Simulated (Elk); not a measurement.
# KF: Fourier components of the all-electron density

```
K F
1.0
     0.00000    2.65441    2.65441
     2.65441    0.00000    2.65441
     2.65441    2.65441    0.00000
K F
1 1
Cartesian
  0.0000 0.0000 0.0000
  2.6544 2.6544 2.6544
```

Atoms are numbered in the order listed.

The cell is the one relaxed in the Materials Project (mp-463), not relaxed further here; entries there can be hypothetical.

Theory: Elk 11.2.3 with local patches, DFT, PBE, all-electron APW+lo, Dirac cores, scalar-relativistic bands.

Sampling and basis: a Γ-centred 8×8×8 k mesh, Fermi–Dirac smearing of 0.0272 eV, R·Kmax = 8 on the mean sphere radius, lmax = 10, no spin polarisation; local orbitals for empty d or f shells were added to the species files; no run of a second program bears this one out, and levels, gaps and moments can depend on Elk's basis and start.

|F| is in electrons for the cell listed above (2 atoms), for atoms at rest (no thermal factor, no anomalous dispersion); h k l refer to that cell's reciprocal vectors, one member of each set of equal d and |F|.

Q: List the first reflections with d and |F|.

A: 
| h k l | count | d (Å) | sin θ/λ (1/Å) | F modulus (e) |
| --- | --- | --- | --- | --- |
| 1 0 0 | 8 | 3.0651 | 0.163 | 7.24 |
| 1 0 1 | 6 | 2.6544 | 0.188 | 21.28 |
| 1 0 -1 | 12 | 1.8770 | 0.266 | 17.48 |
| 2 1 2 | 24 | 1.6007 | 0.312 | 5.83 |
| 0 2 0 | 8 | 1.5325 | 0.326 | 15.08 |
| 2 0 2 | 6 | 1.3272 | 0.377 | 13.45 |
| 0 2 -1 | 24 | 1.2179 | 0.411 | 5.28 |
| 2 -1 1 | 24 | 1.1871 | 0.421 | 12.30 |
| 3 2 3 | 24 | 1.0837 | 0.461 | 11.45 |
| 3 0 0 | 8 | 1.0217 | 0.489 | 5.04 |
| 1 -2 -2 | 24 | 1.0217 | 0.489 | 5.04 |
| 4 2 2 | 12 | 0.9385 | 0.533 | 10.27 |
| 1 2 -2 | 48 | 0.8974 | 0.557 | 4.89 |
| 3 3 4 | 30 | 0.8848 | 0.565 | 9.84 |
| 1 3 4 | 24 | 0.8394 | 0.596 | 9.48 |
| 0 4 1 | 24 | 0.8096 | 0.618 | 4.76 |
| 4 2 4 | 24 | 0.8003 | 0.625 | 9.17 |
| 0 0 4 | 8 | 0.7663 | 0.653 | 8.90 |
| 4 0 3 | 24 | 0.7434 | 0.673 | 4.62 |
| 0 3 -2 | 24 | 0.7434 | 0.673 | 4.62 |

Q: What is F(000)?

A: The number of electrons in the cell, 28.

Run time: the Elk run behind this (2 atoms in its input) took 35 s of wall time on one thread of Arm Neoverse V1. The command was `OMP_NUM_THREADS=1 elk`. The host was shared with other jobs, which can slow a run.
